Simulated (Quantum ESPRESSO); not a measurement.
# HgTe (I-4m2) in Quantum ESPRESSO: reference runs

Reference runs on HgTe: the cell as given and a disturbed copy.

All numbers are computed with Quantum ESPRESSO 7.5; they aren't measurements. Logs are shortened: lines on timing, memory, paths and dates and some standing lists are left out, and cuts for length are marked.

### 1 The structure

Symmetry: I-4m2, No. 119, tetragonal system. Conventional cell: a = 6.091 Å, b = 6.091 Å, c = 3.119 Å, α = 90.00°, β = 90.00°, γ = 90.00°. Around Hg (site symmetry -4m2) lie 2 Hg at 3.12 Å and 4 Te at 3.14 Å. Around Te (site symmetry -4m2) lie 2 Te at 3.12 Å and 4 Hg at 3.14 Å.

Measurements of this composition are mostly on another form, of space group No. 216.

### 2 Single point, PBEsol

pw.in

```
&CONTROL
  calculation = 'scf'
  prefix = 'pwscf'
  outdir = './tmp'
  pseudo_dir = './pseudo'
  tprnfor = .true.
  tstress = .true.
  disk_io = 'low'
/
&SYSTEM
  ibrav = 0
  celldm(1) = 8
  nat = 2
  ntyp = 2
  ecutwfc = 45
  ecutrho = 360
  nbnd = 15
  occupations = 'smearing'
  smearing = 'fd'
  degauss = 0.00367493
/
&ELECTRONS
  conv_thr = 4d-10
  electron_maxstep = 120
  mixing_beta = 0.5
/
ATOMIC_SPECIES
Hg   200.5920 hg_pbesol_v1.uspp.F.UPF
Te   127.6000 te_pbesol_v1.uspp.F.UPF
CELL_PARAMETERS alat
 -0.7194194442923   0.7194194442923   0.3683572270003
  0.7194194442923  -0.7194194442923   0.3683572270003
  0.7194194442923   0.7194194442923  -0.3683572270003
ATOMIC_POSITIONS crystal
Hg     0.7500000000    0.2500000000    0.5000000000
Te     0.0000000000    0.0000000000    0.0000000000
K_POINTS automatic
10 10 10 0 0 0
```

pp_density.in

```
&INPUTPP
  prefix = 'pwscf'
  outdir = './tmp'
  filplot = 'density.dat'
  plot_num = 0
/
&PLOT
  nfile = 1
  filepp(1) = 'density.dat'
  iflag = 3
  output_format = 6
  fileout = 'density.cube'
/
```

pp_potential.in

```
&INPUTPP
  prefix = 'pwscf'
  outdir = './tmp'
  filplot = 'potential.dat'
  plot_num = 11
/
&PLOT
  nfile = 1
  filepp(1) = 'potential.dat'
  iflag = 3
  output_format = 6
  fileout = 'potential.cube'
/
```

Potentials or basis: GBRV 1.5 PBEsol.

Run with:

```
$ OMP_NUM_THREADS=1 mpirun -n 2 pw.x -nk 2 -in pw.in > pw.out
$ OMP_NUM_THREADS=1 mpirun -n 1 pp.x -in pp_density.in > pp_density.out
$ OMP_NUM_THREADS=1 mpirun -n 1 pp.x -in pp_potential.in > pp_potential.out
```

pw.out:

```text
This program is part of the open-source Quantum ESPRESSO suite
     for quantum simulation of materials; please cite
[... 13 lines left out ...]
     --------------------
     sticks:   dense  smooth     PW     G-vecs:    dense   smooth      PW
     Sum        1373     687    251                44989    15953    3411

     Using Slab Decomposition

     bravais-lattice index     =            0
     lattice parameter (alat)  =       8.0000  a.u.
     unit-cell volume          =     390.4483 (a.u.)^3
     number of atoms/cell      =            2
     number of atomic types    =            2
     number of electrons       =        18.00
     number of Kohn-Sham states=           15
     kinetic-energy cutoff     =      45.0000  Ry
     charge density cutoff     =     360.0000  Ry
     scf convergence threshold =      4.0E-10
     mixing beta               =       0.5000
     number of iterations used =            8  plain     mixing
     Exchange-correlation= SLA  PW   PSX  PSC
                           (   1   4  10   8   0   0   0)

     celldm(1)=   8.000000  celldm(2)=   0.000000  celldm(3)=   0.000000
     celldm(4)=   0.000000  celldm(5)=   0.000000  celldm(6)=   0.000000

     crystal axes: (cart. coord. in units of alat)
               a(1) = (  -0.719419   0.719419   0.368357 )
               a(2) = (   0.719419  -0.719419   0.368357 )
               a(3) = (   0.719419   0.719419  -0.368357 )

     reciprocal axes: (cart. coord. in units 2 pi/alat)
               b(1) = (  0.000000  0.695005  1.357378 )
               b(2) = (  0.695005  0.000000  1.357378 )
               b(3) = (  0.695005  0.695005  0.000000 )

     PseudoPot. # 1 for Hg read from file:
     hg_pbesol_v1.uspp.F.UPF
     Pseudo is Ultrasoft + core correction, Zval = 12.0
     Generated by new atomic code, or converted to UPF format
     Using radial grid of  985 points,  6 beta functions with:
                l(1) =   0
                l(2) =   0
                l(3) =   1
                l(4) =   1
                l(5) =   2
                l(6) =   2
     Q(r) pseudized with  8 coefficients,  rinner =    2.000   2.000   2.000
                                                       2.000   2.000

     PseudoPot. # 2 for Te read from file:
     te_pbesol_v1.uspp.F.UPF
     Pseudo is Ultrasoft + core correction, Zval =  6.0
     Generated by new atomic code, or converted to UPF format
     Using radial grid of  891 points,  5 beta functions with:
                l(1) =   0
                l(2) =   0
                l(3) =   1
                l(4) =   1
                l(5) =   2
     Q(r) pseudized with  6 coefficients,  rinner =    1.800   1.800   1.800
                                                       1.800   1.800

     atomic species   valence    mass     pseudopotential
     Hg               12.00   200.59200     Hg( 1.00)
     Te                6.00   127.60000     Te( 1.00)

      8 Sym. Ops. (no inversion) found

   Cartesian axes

     site n.     atom                  positions (alat units)
         1        Hg     tau(   1) = (   0.0000000   0.7194194   0.1841786  )
         2        Te     tau(   2) = (   0.0000000   0.0000000   0.0000000  )

     number of k points=   102  Fermi-Dirac smearing, width (Ry)=  0.0037

     Number of k-points >= 100: set verbosity='high' to print them.

     Dense  grid:    44989 G-vectors     FFT dimensions: (  54,  54,  54)

     Smooth grid:    15953 G-vectors     FFT dimensions: (  40,  40,  40)

     Initial potential from superposition of free atoms

     starting charge      17.9997, renormalised to      18.0000
     Starting wfcs are   13 randomized atomic wfcs +    2 random wfcs

     Self-consistent Calculation

     iteration #  1     ecut=    45.00 Ry     beta= 0.50
     Davidson diagonalization with overlap
     ethr =  1.00E-02,  avg # of iterations =  4.9

     Threshold (ethr) on eigenvalues was too large:
     Diagonalizing with lowered threshold

     Davidson diagonalization with overlap
     ethr =  2.62E-04,  avg # of iterations =  2.9

     total energy              =    -133.93851726 Ry
     estimated scf accuracy    <       0.04544177 Ry

     iteration #  2     ecut=    45.00 Ry     beta= 0.50
     Davidson diagonalization with overlap
     ethr =  2.52E-04,  avg # of iterations =  2.0

     total energy              =    -133.95065871 Ry
     estimated scf accuracy    <       0.02181886 Ry

     iteration #  3     ecut=    45.00 Ry     beta= 0.50
     Davidson diagonalization with overlap
     ethr =  1.21E-04,  avg # of iterations =  1.8

     total energy              =    -133.95460709 Ry
     estimated scf accuracy    <       0.00062084 Ry

     iteration #  4     ecut=    45.00 Ry     beta= 0.50
     Davidson diagonalization with overlap
     ethr =  3.45E-06,  avg # of iterations =  6.7

     total energy              =    -133.95469996 Ry
     estimated scf accuracy    <       0.00002833 Ry

     iteration #  5     ecut=    45.00 Ry     beta= 0.50
     Davidson diagonalization with overlap
     ethr =  1.57E-07,  avg # of iterations =  3.8

     total energy              =    -133.95471370 Ry
     estimated scf accuracy    <       0.00000215 Ry

     iteration #  6     ecut=    45.00 Ry     beta= 0.50
     Davidson diagonalization with overlap
     ethr =  1.19E-08,  avg # of iterations =  2.9

     total energy              =    -133.95471406 Ry
     estimated scf accuracy    <       0.00000037 Ry

     iteration #  7     ecut=    45.00 Ry     beta= 0.50
     Davidson diagonalization with overlap
     ethr =  2.07E-09,  avg # of iterations =  2.2

     total energy              =    -133.95471413 Ry
     estimated scf accuracy    <       0.00000002 Ry

     iteration #  8     ecut=    45.00 Ry     beta= 0.50
     Davidson diagonalization with overlap
     ethr =  1.25E-10,  avg # of iterations =  3.6

     total energy              =    -133.95471414 Ry
     estimated scf accuracy    <          5.8E-09 Ry

     iteration #  9     ecut=    45.00 Ry     beta= 0.50
     Davidson diagonalization with overlap
     ethr =  3.23E-11,  avg # of iterations =  2.0

     End of self-consistent calculation

     Number of k-points >= 100: set verbosity='high' to print the bands.

     the Fermi energy is     7.7811 ev

!    total energy              =    -133.95471414 Ry
     estimated scf accuracy    <          5.5E-11 Ry
     smearing contrib. (-TS)   =      -0.00073658 Ry
     internal energy E=F+TS    =    -133.95397757 Ry

     The total energy is F=E-TS. E is the sum of the following terms:
     one-electron contribution =     -20.88661387 Ry
     hartree contribution      =      24.31003917 Ry
     xc contribution           =     -52.99413199 Ry
     ewald contribution        =     -84.38327088 Ry

     convergence has been achieved in   9 iterations

     Forces acting on atoms (cartesian axes, Ry/au):

     atom    1 type  1   force =     0.00000000    0.00000000    0.00000000
     atom    2 type  2   force =     0.00000000    0.00000000    0.00000000

     Total force =     0.000000     Total SCF correction =     0.000000

     Computing stress (Cartesian axis) and pressure

          total   stress  (Ry/bohr**3)                   (kbar)     P=      -32.98
  -0.00032124  -0.00000000  -0.00000000          -47.26       -0.00       -0.00
  -0.00000000  -0.00032124   0.00000000           -0.00      -47.26        0.00
  -0.00000000  -0.00000000  -0.00003010           -0.00       -0.00       -4.43

=------------------------------------------------------------------------------=
   JOB DONE.
=------------------------------------------------------------------------------=
```

Wall time 23 s (2 MPI ranks of AMD EPYC 9R45 (Zen 5), shared host); peak memory 0.38 GiB.

Results:

| Quantity | Value |
| --- | --- |
| Free energy | -1822.5467 eV |
| Pressure | -3.3 GPa |
| Band gap on the k mesh | none (metal or under the smearing width) |

The run has no spin-orbit coupling, so splittings on Hg, Te are missing.

### 3 Single point, PBEsol (atoms moved at random, drawn with an rms of 0.05 Å)

pw.in

```
&CONTROL
  calculation = 'scf'
  prefix = 'pwscf'
  outdir = './tmp'
  pseudo_dir = './pseudo'
  tprnfor = .true.
  tstress = .true.
  disk_io = 'nowf'
/
&SYSTEM
  ibrav = 0
  nat = 2
  ntyp = 2
  ecutwfc = 45
  ecutrho = 360
  nbnd = 15
  occupations = 'smearing'
  smearing = 'fd'
  degauss = 0.00367493
/
&ELECTRONS
  conv_thr = 4d-10
  electron_maxstep = 120
  mixing_beta = 0.5
/
ATOMIC_SPECIES
Hg   200.5920 hg_pbesol_v1.uspp.F.UPF
Te   127.6000 te_pbesol_v1.uspp.F.UPF
CELL_PARAMETERS angstrom
  -3.0456030000    3.0456030000    1.5594100000
   3.0456030000   -3.0456030000    1.5594100000
   3.0456030000    3.0456030000   -1.5594100000
ATOMIC_POSITIONS crystal
Hg     0.7586440000    0.2543250000    0.5043020000
Te    -0.0049470000   -0.0030370000   -0.0017520000
K_POINTS automatic
10 10 10 0 0 0
```

Potentials or basis: GBRV 1.5 PBEsol.

Run with:

```
$ OMP_NUM_THREADS=1 mpirun -n 2 pw.x -nk 2 -in pw.in > pw.out
```

pw.out:

```text
This program is part of the open-source Quantum ESPRESSO suite
     for quantum simulation of materials; please cite
[... 10 lines left out ...]
     --------------------
     sticks:   dense  smooth     PW     G-vecs:    dense   smooth      PW
     Sum        1373     687    251                44989    15953    3411

     Using Slab Decomposition

     bravais-lattice index     =            0
     lattice parameter (alat)  =       8.6563  a.u.
     unit-cell volume          =     390.4483 (a.u.)^3
     number of atoms/cell      =            2
     number of atomic types    =            2
     number of electrons       =        18.00
     number of Kohn-Sham states=           15
     kinetic-energy cutoff     =      45.0000  Ry
     charge density cutoff     =     360.0000  Ry
     scf convergence threshold =      4.0E-10
     mixing beta               =       0.5000
     number of iterations used =            8  plain     mixing
     Exchange-correlation= SLA  PW   PSX  PSC
[... 75 lines left out ...]

     Davidson diagonalization with overlap
     ethr =  2.62E-04,  avg # of iterations =  2.8

     total energy              =    -133.93845998 Ry
     estimated scf accuracy    <       0.04545170 Ry
[... 50 lines left out ...]
     iteration #  9     ecut=    45.00 Ry     beta= 0.50
     Davidson diagonalization with overlap
     ethr =  3.26E-11,  avg # of iterations =  2.0

     End of self-consistent calculation

     Number of k-points >= 100: set verbosity='high' to print the bands.

     the Fermi energy is     7.7821 ev

!    total energy              =    -133.95465490 Ry
     estimated scf accuracy    <          1.2E-10 Ry
     smearing contrib. (-TS)   =      -0.00073692 Ry
     internal energy E=F+TS    =    -133.95391799 Ry

     The total energy is F=E-TS. E is the sum of the following terms:
     one-electron contribution =     -20.89685471 Ry
     hartree contribution      =      24.31487245 Ry
     xc contribution           =     -52.99441889 Ry
     ewald contribution        =     -84.37751684 Ry

     convergence has been achieved in   9 iterations

     Forces acting on atoms (cartesian axes, Ry/au):

     atom    1 type  1   force =     0.00002413   -0.00158718   -0.00010023
     atom    2 type  2   force =    -0.00002413    0.00158718    0.00010023

     Total force =     0.002249     Total SCF correction =     0.000002

     Computing stress (Cartesian axis) and pressure

          total   stress  (Ry/bohr**3)                   (kbar)     P=      -32.76
  -0.00032362   0.00000000  -0.00000001          -47.61        0.00       -0.00
   0.00000000  -0.00031554  -0.00000074            0.00      -46.42       -0.11
  -0.00000001  -0.00000074  -0.00002895           -0.00       -0.11       -4.26

=------------------------------------------------------------------------------=
   JOB DONE.
=------------------------------------------------------------------------------=
```

Run time: 65 s. Hardware: 2 MPI ranks of AMD EPYC 9R45 (Zen 5), shared host; peak memory 0.56 GiB.

Results:

```yaml
Free_energy: -1822.5459 eV
Pressure: -3.3 GPa
Largest_force: 0.041 eV/Å
Band_gap_on_the_k_mesh: none (metal or under the smearing width)
```

Forces on the atoms (eV/Å):
```
Hg   0.001 -0.041 -0.003
Te  -0.001  0.041  0.003
```
